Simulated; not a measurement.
Starting structure, 1 NH2 a cell, anchor, over a bridge H-H site (ZnO, P6_3mc (No. 186), (1 0 0) face):

```yaml
crystal:
  lattice:
    - [6.50949, 0.00000, 0.00000]
    - [0.00000, 5.25642, 0.00000]
    - [0.00000, 0.00000, 27.40196]
  atoms:
    - { symbol: Zn, position: [0.50000, 0.99838, 0.29195] }
    - { symbol: Zn, position: [0.00000, 0.99838, 0.29195] }
    - { symbol: O, position: [0.50000, 0.61952, 0.29195] }
    - { symbol: O, position: [0.00000, 0.61952, 0.29195] }
    - { symbol: Zn, position: [0.75000, 0.49838, 0.32624] }
    - { symbol: Zn, position: [0.25000, 0.49838, 0.32624] }
    - { symbol: O, position: [0.75000, 0.11952, 0.32624] }
    - { symbol: O, position: [0.25000, 0.11952, 0.32624] }
    - { symbol: Zn, position: [0.75000, 0.99838, 0.39481] }
    - { symbol: Zn, position: [0.25000, 0.99838, 0.39481] }
    - { symbol: O, position: [0.75000, 0.61952, 0.39481] }
    - { symbol: O, position: [0.25000, 0.61952, 0.39481] }
    - { symbol: Zn, position: [0.00000, 0.49838, 0.42910] }
    - { symbol: Zn, position: [0.50000, 0.49838, 0.42910] }
    - { symbol: O, position: [0.00000, 0.11952, 0.42910] }
    - { symbol: O, position: [0.50000, 0.11952, 0.42910] }
    - { symbol: Zn, position: [0.00216, 0.99222, 0.49676] }
    - { symbol: Zn, position: [0.50216, 0.99222, 0.49676] }
    - { symbol: O, position: [0.99905, 0.61623, 0.49774] }
    - { symbol: O, position: [0.49905, 0.61623, 0.49774] }
    - { symbol: Zn, position: [0.25049, 0.51194, 0.53670] }
    - { symbol: Zn, position: [0.75049, 0.51194, 0.53670] }
    - { symbol: O, position: [0.25190, 0.12860, 0.53227] }
    - { symbol: O, position: [0.75190, 0.12860, 0.53227] }
    - { symbol: O, position: [0.25510, 0.75436, 0.59003] }
    - { symbol: O, position: [0.75510, 0.75436, 0.59003] }
    - { symbol: H, position: [0.12704, 0.74622, 0.60838] }
    - { symbol: H, position: [0.62704, 0.74622, 0.60838] }
    - { symbol: H, position: [0.25129, 0.99820, 0.56202] }
    - { symbol: H, position: [0.75129, 0.99820, 0.56202] }
    - { symbol: N, position: [0.12704, 0.24622, 0.61312] }
    - { symbol: H, position: [0.18756, 0.11057, 0.63552] }
    - { symbol: H, position: [0.06652, 0.38186, 0.63552] }
```

Theory: DFT PBE+D3(BJ), scalar-relativistic, plane waves, PAW. Settings: cutoff 420 eV, Γ-centred mesh 3×3×1 on the computed 33-atom cell, Gaussian smearing of 0.05 eV; collinear spin. A dipole correction removes the field between periodic images along c.

Atoms 1, 2, 3, 4, 5, 6, 7, 8, 9, 10, 11, 12, 13, 14, 15, 16 (counted from 1) are held. The cell is fixed. Force threshold 0.04 eV/Å.

Problem. Where does it end?

Solution. The energy falls by 0.678 eV in 18 steps, to:

```xyz
33
Lattice="6.5095 0.0000 0.0000 0.0000 5.2564 0.0000 0.0000 0.0000 27.4020" Properties=species:S:1:pos:R:3 pbc="T T T"
Zn    3.2547    5.2479    8.0000
Zn    0.0000    5.2479    8.0000
O     3.2547    3.2564    8.0000
O     0.0000    3.2564    8.0000
Zn    4.8821    2.6197    8.9396
Zn    1.6274    2.6197    8.9396
O     4.8821    0.6282    8.9396
O     1.6274    0.6282    8.9396
Zn    4.8821    5.2479   10.8187
Zn    1.6274    5.2479   10.8187
O     4.8821    3.2564   10.8187
O     1.6274    3.2564   10.8187
Zn    0.0000    2.6197   11.7583
Zn    3.2547    2.6197   11.7583
O     0.0000    0.6282   11.7583
O     3.2547    0.6282   11.7583
Zn    0.0159    5.2055   13.6020
Zn    3.2934    5.1524   13.5712
O    -0.0160    3.2363   13.6623
O     3.1707    3.1900   13.6699
Zn    1.5426    2.6941   14.8570
Zn    4.8387    2.6765   14.6690
O     1.6797    0.6636   14.4421
O     4.8907    0.6453   14.5652
O     2.0501    4.1455   16.2607
O     4.8464    3.8974   16.1978
H     1.4078    4.2459   16.9818
H     3.9150    3.9455   16.5122
H     1.7370    0.1157   15.3001
H     4.8985   -0.0012   15.3811
N     0.5322    2.1555   16.6174
H     1.0750    1.9383   17.4623
H    -0.2486    2.7931   16.8805
```

The end is the local minimum or symmetric point that this start leads to. The slab is only 6.6 Å thick, so the energy isn't converged with thickness.

Cost: 1 run of about 37 core-minutes, on Intel Xeon 6975P-C (Granite Rapids) (shared hosts).